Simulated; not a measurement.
Trial inputs on CaSn3

All trials start from this input:

```yaml
crystal:
  lattice:
    - [4.732, 0.0, 0.0]
    - [0.0, 4.732, 0.0]
    - [0.0, 0.0, 4.732]
  atoms:
    - { symbol: Ca, position: [0.0, 0.0, 0.0] }
    - { symbol: Sn, position: [0.0, 0.5, 0.5] }
    - { symbol: Sn, position: [0.5, 0.0, 0.5] }
    - { symbol: Sn, position: [0.5, 0.5, 0.0] }
basis:
  ecutwfc: 420
kpoints:
  mp_grid: { grid: [4, 4, 4] }
hamiltonian:
  xc: pbe
scf:
  occupations: { method: gaussian, width: 0.1 }
output:
  forces: true
  stress: true
  eigenvalues: true
```

Command:

```bash
dft run input.yaml --threads 1 --pin off --max-ram 1331MiB --backend cpu --events-out ev --progress --plain --runs-dir out
```

The run converges in 6 SCF iterations on 10 irreducible k-points: pressure 1.05 GPa, no gap. The run took 3.8 s on 1 thread of Arm Neoverse N1, with other jobs on the host, peak memory 0.39 GiB.

Settings here are deliberately varied, not converged. Each trial's input is given as a difference from the reference's; energies are extrapolated to zero smearing where there is one, and pressure is positive in compression. Charged cells sit in a uniform background, and their pressures hang on that convention.

Trial 1:

```diff
+total_charge: 2
 basis:
-  ecutwfc: 420
+  ecutwfc: 200
+  ecutrho_ratio: 5
 hamiltonian:
-  xc: pbe
+  xc: lda
 scf:
-  occupations: { method: gaussian, width: 0.1 }
+  occupations: { method: fermi_dirac, width: 0.064 }
+accuracy: high
```

The run converges in 9 SCF iterations on 10 irreducible k-points: pressure 5.06 GPa (with the neutralising background of the charged cell) (unreliable at so low a cutoff), no gap. It took 2.3 s. It warns that the cutoff lies under the recommended one, 420 eV for these potentials.

Trial 2 (atoms moved):

```diff
 crystal:
   atoms:
-    - { symbol: Ca, position: [0.0, 0.0, 0.0] }
-    - { symbol: Sn, position: [0.0, 0.5, 0.5] }
-    - { symbol: Sn, position: [0.5, 0.0, 0.5] }
-    - { symbol: Sn, position: [0.5, 0.5, 0.0] }
+    - { symbol: Ca, position: [-0.0142476591, 0.0264062887, -0.0341475057] }
+    - { symbol: Sn, position: [0.0040902589, 0.5116362666, 0.4775249951] }
+    - { symbol: Sn, position: [0.5298768331, 0.0177611866, 0.465888529] }
+    - { symbol: Sn, position: [0.5050905364, 0.4785950416, -0.0355095045] }
 basis:
-  ecutwfc: 420
+  ecutwfc: "43 Ry"
+  xc_grid: 4
 kpoints:
-  mp_grid: { grid: [4, 4, 4] }
+  mp_grid: { grid: [1, 1, 1] }
 scf:
+  convergence: { dr2_threshold: "1e-11 eV" }
```

The run converges in 13 SCF iterations on 1 irreducible k-point: energy 1.37 eV per atom above the reference, pressure 11.26 GPa, largest force 0.748 eV/Å. It took 5.4 s.

Trial 3:

```diff
+total_charge: -0.1
 kpoints:
-  mp_grid: { grid: [4, 4, 4] }
+  mp_grid: { grid: [1, 1, 1], shift: [0.5, 0.5, 0] }
 hamiltonian:
-  xc: pbe
+  xc: blyp
 scf:
+  convergence: { dr2_threshold: "1e-12 eV" }
+magnetization:
+  spin_polarized: true
+  initial_magnetization: 4.0
+  spin_locking: { lock_magnetization: hard }
```

The run converges in 12 SCF iterations on 1 irreducible k-point: pressure 6.54 GPa (with the neutralising background of the charged cell), no gap, cell moment 4.00 μB. It took 3.1 s.

Trial 4:

```diff
 basis:
-  ecutwfc: 420
+  ecutwfc: "38 Ry"
 kpoints:
-  mp_grid: { grid: [4, 4, 4] }
+  mp_grid: { grid: [2, 2, 2] }
 hamiltonian:
-  xc: pbe
+  xc: pbesol
```

The run converges in 6 SCF iterations on 4 irreducible k-points: pressure -2.14 GPa, no gap. It took 2.4 s.

Trial 5:

```diff
 basis:
-  ecutwfc: 420
+  ecutwfc: 370
 scf:
-  occupations: { method: gaussian, width: 0.1 }
+  occupations: { method: tetrahedron_uncorrected }
```

The run converges in 6 SCF iterations on 10 irreducible k-points: energy 16.8 meV per atom above the reference, pressure 0.91 GPa, no gap. It took 3.1 s. It warns that the printed bands weren't solved further after the SCF; that the cutoff lies under the recommended one, 420 eV for these potentials.

Trial 6:

```diff
 basis:
-  ecutwfc: 420
+  ecutwfc: "35 Ry"
 hamiltonian:
+  dispersion: d3bj
 scf:
-  occupations: { method: gaussian, width: 0.1 }
+  occupations: { method: tetrahedron }
```

The run converges in 6 SCF iterations on 10 irreducible k-points: pressure -1.67 GPa, no gap. It took 4.8 s. It warns that the printed bands weren't solved further after the SCF; that forces and stress under tetrahedra may miss the energy's slope.

Trial 7:

```diff
 basis:
-  ecutwfc: 420
+  ecutwfc: "20 Ry"
 hamiltonian:
-  xc: pbe
+  xc: rpbe
 scf:
+  max_iter: 30
+  convergence: { dr2_threshold: "1e-9 eV" }
+accuracy: low
```

The run converges in 8 SCF iterations on 10 irreducible k-points: pressure 2.61 GPa, no gap. It took 2.8 s. It warns that the cutoff lies under the recommended one, 420 eV for these potentials; that the SCF threshold is loose for the stress.

Trial 8:

```diff
 kpoints:
-  mp_grid: { grid: [4, 4, 4] }
+  mp_grid: { grid: [2, 2, 2] }
 scf:
-  occupations: { method: gaussian, width: 0.1 }
+  occupations: { method: cold, width: 0.43 }
+  max_iter: 30
+  convergence: { dr2_threshold: "1e-8 eV" }
```

The run converges in 7 SCF iterations on 4 irreducible k-points: energy 353 meV per atom above the reference, pressure 0.30 GPa, no gap. It took 1.9 s. It warns that the SCF threshold is loose for the stress.

Trial 9:

```diff
+total_charge: 0.1
 basis:
+  precision: f64
```

The run converges in 6 SCF iterations on 10 irreducible k-points: pressure 1.46 GPa (with the neutralising background of the charged cell), no gap. It took 4 s.

Trial 10 (origin moved):

```diff
 crystal:
   atoms:
-    - { symbol: Ca, position: [0.0, 0.0, 0.0] }
-    - { symbol: Sn, position: [0.0, 0.5, 0.5] }
-    - { symbol: Sn, position: [0.5, 0.0, 0.5] }
-    - { symbol: Sn, position: [0.5, 0.5, 0.0] }
+    - { symbol: Ca, position: [0.457, 0.171, 0.146] }
+    - { symbol: Sn, position: [0.457, 0.671, 0.646] }
+    - { symbol: Sn, position: [0.957, 0.171, 0.646] }
+    - { symbol: Sn, position: [0.957, 0.671, 0.146] }
 kpoints:
-  mp_grid: { grid: [4, 4, 4] }
+  mp_grid: { kspacing: 1.3 }
 scf:
-  occupations: { method: gaussian, width: 0.1 }
+  occupations: { method: tetrahedron_uncorrected }
+  convergence: { dr2_threshold: "1e-9 eV" }
```

The run converges in 9 SCF iterations on 4 irreducible k-points: energy 401 meV per atom above the reference, pressure 1.08 GPa, no gap. It took 2.4 s. It warns that the printed bands weren't solved further after the SCF; that the SCF threshold is loose for the stress.